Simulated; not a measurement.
## Calculated ¹³⁹La NMR of the central transition for Ba4LaTiNb3O15

Cell: a Materials Project structure (computed, not necessarily an observed phase), taken as it stands.

```cif
data_Ba4LaTiNb3O15
_symmetry_space_group_name_H-M 'P3m1'
_symmetry_Int_Tables_number 156
_cell_length_a 5.8112
_cell_length_b 5.8112
_cell_length_c 11.8468
_cell_angle_alpha 90.000
_cell_angle_beta 90.000
_cell_angle_gamma 120.000
loop_
_atom_site_label
_atom_site_type_symbol
_atom_site_symmetry_multiplicity
_atom_site_Wyckoff_symbol
_atom_site_fract_x
_atom_site_fract_y
_atom_site_fract_z
Ba1 Ba 1 c 0.6667 0.3333 0.4253
Ba2 Ba 1 a 0.0000 0.0000 0.5748
Ba3 Ba 1 b 0.3333 0.6667 0.0021
Ba4 Ba 1 c 0.6667 0.3333 0.7950
La La 1 a 0.0000 0.0000 0.2140
Ti Ti 1 c 0.6667 0.3333 0.1057
Nb7 Nb 1 b 0.3333 0.6667 0.6840
Nb8 Nb 1 b 0.3333 0.6667 0.3074
Nb9 Nb 1 a 0.0000 0.0000 0.9018
O10 O 3 d 0.0027 0.5014 0.6104
O13 O 3 d 0.6759 0.8380 0.3763
O16 O 3 d 0.9946 0.4973 0.1929
O19 O 3 d 0.6707 0.8353 0.8089
O22 O 3 d 0.8359 0.1641 0.0081
```

One atom of each set is listed.

Level of theory: DFT, PBE, plane waves and PAW, scalar-relativistic, 420 eV cutoff, Γ-centred 5×5×2 k-points, Fermi–Dirac smearing 0.02 eV.

¹³⁹La has I = 7/2 and Q = 206.0 mb (Pyykkö 2018); at 9.4 T its Larmor frequency is ν₀ = 57.0 MHz (from the bare nuclear moment; shielding lowers the observed one by a per cent or two). Only the quadrupole interaction is simulated: positions count from each site's isotropic chemical shift, and shift anisotropy, dipolar and J coupling are left out.

Problem. What does the ¹³⁹La spectrum (static powder) show for each site?

Solution. 

| site | first shell | C_Q (MHz) | η | P_Q (MHz) | δ_QIS (ppm) | breadth (kHz) |
| --- | --- | --- | --- | --- | --- | --- |
| La | 12 O at 2.52–2.95 Å | -49.3 | 0.00 | 49.3 | -1911 | 567 |

δ_QIS = −(ν_Q²/30ν₀²)[I(I+1) − 3/4](1 + η²/3) × 10⁶ ppm with ν_Q = 3|C_Q|/[2I(2I−1)]; it falls as 1/B₀² in ppm, and the breadth as 1/B₀ in kHz.

An axis of threefold or higher order runs through La, so V_zz lies along it and η is zero.

The largest force is 0.7 eV/Å, so the atoms aren't at the calculated equilibrium and relaxing them would move these values. Without spin–orbit coupling (the program notes it for La) the gradients can shift by some per cent, and by up to a factor of two, as the program warns.

The run behind this (24 atoms in its input) needed 76 s on one thread of Arm Neoverse V2. The command was `dft run input.yaml --threads 1 --pin off --max-ram 2560MiB --backend cpu --events-out ev --progress --plain --runs-dir out`. The host was shared, and the program was a development build.
